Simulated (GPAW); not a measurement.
Here is a GPAW 26.7.0 calculation.

File run.py:

```python
from ase import Atoms
from ase.filters import FrechetCellFilter
from ase.io import write
from ase.optimize import BFGS
from ase.units import GPa
from gpaw import GPAW, PW, setup_paths

setup_paths.insert(0, '.')

atoms = Atoms(['Au', 'In', 'In'],
              cell=[[0.0, 3.251, 3.251],
                    [3.251, 0.0, 3.251],
                    [3.251, 3.251, 0.0]],
              scaled_positions=[[0.0, 0.0, 0.0],
                                [0.75, 0.75, 0.75],
                                [0.25, 0.25, 0.25]],
              pbc=True)

calc = GPAW(mode=PW(600),
            xc='PBEsol',
            kpts={'size': (7, 7, 7), 'gamma': True},
            occupations={'name': 'fermi-dirac', 'width': 0.05},
            nbands=32,
            convergence={'density': 1e-05, 'forces': 0.0001},
            maxiter=150,
            txt='gpaw.txt')
atoms.calc = calc
opt = BFGS(FrechetCellFilter(atoms, scalar_pressure=5 * GPa), trajectory='relax.traj', logfile='-')
done = opt.run(fmax=0.02, steps=60)
calc.write('gs.gpw')
write('result.traj', atoms)
print('Converged:', done)
print('Cell:', atoms.cell.cellpar().round(4))
print('Volume:', round(atoms.get_volume(), 4))
print(atoms.get_scaled_positions().round(5))
```

Potentials or basis: PAW data sets generated in the run's folder for this functional, pw.

Command:

```console
$ gpaw-setup -f PBEsol Au In
$ OMP_NUM_THREADS=1 python run.py
```

Task: Estimate the band gap on the k mesh.

Result: None (metal or under the smearing width).

Task: Estimate the relaxed volume.

Result: 21.88 Å³/atom.

Task: Predict the relaxed cell.

Result: a = 4.528 Å, b = 4.528 Å, c = 4.528 Å, α = 60.00°, β = 60.00°, γ = 60.00°.

Task: Estimate the space group after relaxing (to 0.05 Å).

Result: Fm-3m (No. 225).

Final structure:
```
CELL_PARAMETERS angstrom
0.00000 3.20170 3.20170
3.20170 0.00000 3.20170
3.20170 3.20170 0.00000
ATOMIC_POSITIONS crystal
Au 0.00000 0.00000 0.00000
In 0.75000 0.75000 0.75000
In 0.25000 0.25000 0.25000
```

Caveat: with these Cu and Au data sets, volumes or pressures lay over 1.5 % or 2 GPa off other programs in two to four cells of ten; the real-space grid changes only in steps as the cell moves. The run has no spin-orbit coupling, so splittings on Au are missing.

Cost: the PBEsol cell relaxation behind this (3 atoms in its input) took 1.9 min of wall time on one thread of Arm Neoverse V2. The host was shared with other jobs, which can slow a run.
